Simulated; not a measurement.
**SiO$_{2}$ (P3_121), random displacements**

Computed with DFT PBE, scalar-relativistic, plane waves, PAW. The runs took a 420 eV cutoff, a Γ-centred 6×6×4 mesh and Gaussian smearing (0.05 eV). No spin polarisation. Energies are free energies at this smearing, counted from the undisturbed cell; pressure is positive in compression.

Zero of the scan (relaxed at this level):

```
Si O
1.0
     5.02014    0.00000    0.00000
    -2.51007    4.34757    0.00000
     0.00000    0.00000    5.50896
Si O
3 6
Direct
  0.47651 0.00000 0.33333
  0.00000 0.47651 0.66667
  0.52349 0.52349 0.00000
  0.41446 0.25578 0.20544
  0.74422 0.15869 0.53877
  0.84131 0.58554 0.87211
  0.25578 0.41446 0.79456
  0.15869 0.74422 0.46123
  0.58554 0.84131 0.12789
```

After a displacement of all atoms with no net shift, the run gives ΔE = 331.8 meV/atom; stress (xx, yy, zz, yz, xz, xy; compression positive) (7.27, 1.66, 4.92, -4.49, 3.60, -4.17) GPa; gap on the mesh 4.56 eV.

| atom | Fx (eV/Å) | Fy | Fz |
| --- | --- | --- | --- |
| Si1 | 2.976 | -3.592 | 5.938 |
| Si2 | -1.031 | 2.233 | -0.652 |
| Si3 | 0.808 | 5.176 | -1.579 |
| O4 | -4.683 | 4.842 | -1.332 |
| O5 | -0.230 | 1.046 | 0.050 |
| O6 | 0.710 | -0.418 | -1.163 |
| O7 | -1.843 | 0.834 | -1.519 |
| O8 | -1.494 | -4.479 | 4.820 |
| O9 | 4.786 | -5.641 | -4.564 |

(1) Which displacements (Å, in the unstrained cell) and strain were applied?

## Answers

(1)
```tsv
atom	ux	uy	uz
Si1	0.00	0.12	-0.04
Si2	0.04	-0.05	0.06
Si3	-0.05	-0.05	0.11
O4	0.07	-0.12	-0.13
O5	0.05	-0.04	0.03
O6	-0.03	0.01	0.07
O7	0.01	-0.15	0.13
O8	-0.01	0.10	-0.23
O9	-0.09	0.17	0.01
```
The cell is not strained.

Cost: 1 run of about 0.19 core-minutes, on Intel Xeon 6975P-C (Granite Rapids) (shared hosts).